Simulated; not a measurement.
**NaTiO2: the effect of functional**

NaTiO2:

```
Ti Na O
1.0
     1.51657    0.87559    5.43480
    -1.51657    0.87559    5.43480
     0.00000   -1.75118    5.43480
Ti Na O
1 1 2
Direct
  0.50000 0.50000 0.50000
  0.00000 0.00000 0.00000
  0.23620 0.23620 0.23620
  0.76380 0.76380 0.76380
```

The cell comes from a database or a generator and needn't be the stable form of this composition.

The cell isn't the ideal one: volume scaled by 1.02.

Alike in all runs:

| Quantity | Value |
| --- | --- |
| Program | unnamed code |
| Task | single point |
| Potentials or basis | all-electron LAPW, scalar-relativistic |
| Basis error allowed | 0.002 eV/atom |
| k mesh | 10 × 10 × 10 |
| Occupations | fermi-dirac, width 0.05 eV |
| Spin | no spin polarisation |

| functional | cutoff | pressure (GPa) | largest force (eV/Å) |
| --- | --- | --- | --- |
| LDA | 334 eV (chosen from the basis error) | ? | ? |
| PBEsol | 335 eV (chosen from the basis error) | -6.8 | 0.21 |
| r2SCAN | 335 eV (chosen from the basis error) | -5.5 | 0.13 |

Task: What does the run with functional LDA give?

Result: Pressure -12.3 GPa; largest force 0.37 eV/Å.

Caveats: an odd number of electrons without spin polarisation forces a metal; a magnetic or distorted state may lie lower.

Wall-clock times with 4 atoms in the input: LDA single point, 32 s; PBEsol single point, 33 s; r2SCAN single point, 36 s. They ran on 2 threads of Arm Neoverse V1. Launch command: `dft run input.yaml --threads 2 --pin off --max-ram 6144MiB --backend cpu --events-out ev --progress --plain --runs-dir out`. This isn't a like-for-like benchmark. The hosts were shared, and the program was a development build.
